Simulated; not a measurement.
Choice of functional: CdSe

```xyz
2
Lattice="0.0000 2.8740 2.8740 2.8740 0.0000 2.8740 2.8740 2.8740 0.0000" Properties=species:S:1:pos:R:3 pbc="T T T"
Cd    0.0000    0.0000    0.0000
Se    2.8740    2.8740    2.8740
```

Atom numbers follow the list: Cd1, Se2.

Conventional cell: a = 5.748 Å, b = 5.748 Å, c = 5.748 Å, α = 90.00°, β = 90.00°, γ = 90.00°. Around Cd (atom 1) lie 6 Se at 2.87 Å. Se (atom 2) has 6 Cd at 2.87 Å as nearest neighbours.

Structure from Materials Project entry mp-1055 (possibly hypothetical), not relaxed further.

One fixed cell is solved with several functionals by LAPW (all electrons), scalar-relativistically. A positive pressure means that the functional wants a larger cell.

Numerical set-up: a Γ-centred 11×11×11 k mesh, Fermi–Dirac smearing of 0.05 eV, basis error target 0.5 meV/atom, no spin polarisation.

```json
{"setting": "PBEsol", "P (GPa)": "?"}
{"setting": "LDA", "P (GPa)": "-6.04"}
{"setting": "r²SCAN", "P (GPa)": "-2.11"}
{"setting": "PBE", "P (GPa)": "?"}
```

(1) What belongs in the row "PBEsol", column "P (GPa)"?

(2) Fill in "P (GPa)" for the row "PBE".

Answers

(1) -3.86.

(2) -0.33.

Timing: 4 timed runs behind this (inputs of 2 atoms) took 14 to 21 s of wall time each, on one thread (processor not recorded). The program was a development build.
